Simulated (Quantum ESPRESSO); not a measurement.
Wanted: the native input for a Quantum ESPRESSO 7.5 run.

| Quantity | Value |
| --- | --- |
| Task | single point |
| Functional | vdW-DF2 |
| Potentials or basis | GBRV 1.5 PBE |
| Cutoff | 612 eV |
| Density cutoff | 4898 eV |
| k mesh | 7 × 7 × 7 |
| Occupations | fermi-dirac, width 0.05 eV |
| Spin | no spin polarisation |
| Mixing beta | 0.5 |
| Most SCF iterations | 120 |
| SCF threshold | 6e-10 Ry |

Crystal: CaCl2.

```
CELL_PARAMETERS angstrom
0.00000 3.35497 3.35497
3.35497 0.00000 3.35497
3.35497 3.35497 0.00000
ATOMIC_POSITIONS crystal
Ca 0.04966 0.96627 0.04305
Cl 0.27195 0.26145 0.24600
Cl 0.67839 0.77228 0.71095
```

The cell comes from a database or a generator and needn't be the stable form of this composition.

These files were run (other wordings do the same):

pw.in

```
&CONTROL
  calculation = 'scf'
  prefix = 'pwscf'
  outdir = './tmp'
  pseudo_dir = './pseudo'
  tprnfor = .true.
  tstress = .true.
  disk_io = 'low'
/
&SYSTEM
  ibrav = 0
  nat = 3
  ntyp = 2
  ecutwfc = 45
  ecutrho = 360
  nbnd = 19
  input_dft = 'vdw-df2'
  occupations = 'smearing'
  smearing = 'fd'
  degauss = 0.00367493
/
&ELECTRONS
  conv_thr = 6d-10
  electron_maxstep = 120
  mixing_beta = 0.5
/
ATOMIC_SPECIES
Ca    40.0780 ca_pbe_v1.uspp.F.UPF
Cl    35.4500 cl_pbe_v1.4.uspp.F.UPF
CELL_PARAMETERS bohr
   0.0000000000    6.3399768374    6.3399768374
   6.3399768374    0.0000000000    6.3399768374
   6.3399768374    6.3399768374    0.0000000000
ATOMIC_POSITIONS bohr
Ca     6.3990391740    0.5877450167    6.4409736828
Cl     3.2172366523    3.2838280284    3.3817688148
Cl     9.4036546859    8.8083806297    9.1971880146
K_POINTS automatic
7 7 7 0 0 0
```

pp_density.in

```
&INPUTPP
  prefix = 'pwscf'
  outdir = './tmp'
  filplot = 'density.dat'
  plot_num = 0
/
&PLOT
  nfile = 1
  filepp(1) = 'density.dat'
  iflag = 3
  output_format = 6
  fileout = 'density.cube'
/
```

pp_potential.in

```
&INPUTPP
  prefix = 'pwscf'
  outdir = './tmp'
  filplot = 'potential.dat'
  plot_num = 11
/
&PLOT
  nfile = 1
  filepp(1) = 'potential.dat'
  iflag = 3
  output_format = 6
  fileout = 'potential.cube'
/
```

Potentials or basis: GBRV 1.5 PBE.

Launch:

```sh
$ OMP_NUM_THREADS=1 pw.x -in pw.in > pw.out
$ OMP_NUM_THREADS=1 pp.x -in pp_density.in > pp_density.out
$ OMP_NUM_THREADS=1 pp.x -in pp_potential.in > pp_potential.out
```

Results of the run:

```json
{
 "Pressure": "6.5 GPa",
 "Largest force": "2.223 eV/Å",
 "Band gap on the k mesh": "4.70 eV, indirect (least direct gap 4.93 eV)"
}
```

Caveat: the potentials were made for another functional, which shifts forces and pressure; an odd mesh through Γ misses points on the zone boundary, where band edges often lie.

Run time: 6.2 min on 1 thread of Intel(R) Xeon(R) Platinum 8488C (Sapphire Rapids) (shared host), peak memory 0.38 GiB.
